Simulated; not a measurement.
Crystal: EuS.

```
Eu S
1.0
     0.00000    2.97850    2.97850
     2.97850    0.00000    2.97850
     2.97850    2.97850    0.00000
Eu S
1 1
Cartesian
  0.0000 0.0000 0.0000
  2.9785 2.9785 2.9785
```

* Program: an electronic-structure code
* Task: relaxation of cell and atoms
* Functional: PBE
* Dispersion: D4
* Potentials or basis: built-in PAW
* Cutoff: 420 eV (not typed: the program's choice for these potentials)
* k mesh: 8 × 8 × 8
* Occupations: fermi-dirac, width 0.05 eV
* Spin: collinear spin, ferromagnetic start
* Starting moments: [7.0, 0.0] μB

At the start: volume 26.42 Å³/atom.

Problem. Where does the relaxation end?

Solution. It ends after 5 steps and the volume is 24.06 Å³/atom (-8.9 %); space group Fm-3m (No. 225, to 0.05 Å); moment 6.95 μB per cell.

Step by step:
```
step  energy change (eV)  largest force (eV/Å)  volume (Å³)
   1              0.0000                0.0000        52.85
   2             -0.0652                0.0000        46.84
   3             -0.0707                0.0000        48.34
   4             -0.0709                0.0000        48.13
   5             -0.0693                0.0000        48.13
```

Final structure:
```
CELL_PARAMETERS angstrom
0.00000 2.88709 2.88709
2.88709 0.00000 2.88709
2.88709 2.88709 0.00000
ATOMIC_POSITIONS crystal
Eu 0.00000 0.00000 0.00000
S 0.50000 0.50000 0.50000
```

Caveat: the plane-wave basis is chosen anew once the cell has moved, so the energies of steps on either side of that aren't comparable; a cell with one magnetic atom can't hold antiferromagnetic order, which such compounds often take; without U or exact exchange the f levels are misplaced, which can close gaps and shift moments and volumes; pairwise dispersion overbinds metals, which lowers pressure and volume.

Time and hardware: the PBE+D4 cell relaxation behind this (2 atoms in its input) took 12 s on 2 threads of Arm Neoverse V1, with a peak memory of 0.36 GiB. The command was `dft run input.yaml --threads 2 --pin off --max-ram 5632MiB --backend cpu --events-out ev --progress --plain --runs-dir out`. The host was shared, and the program was a development build.
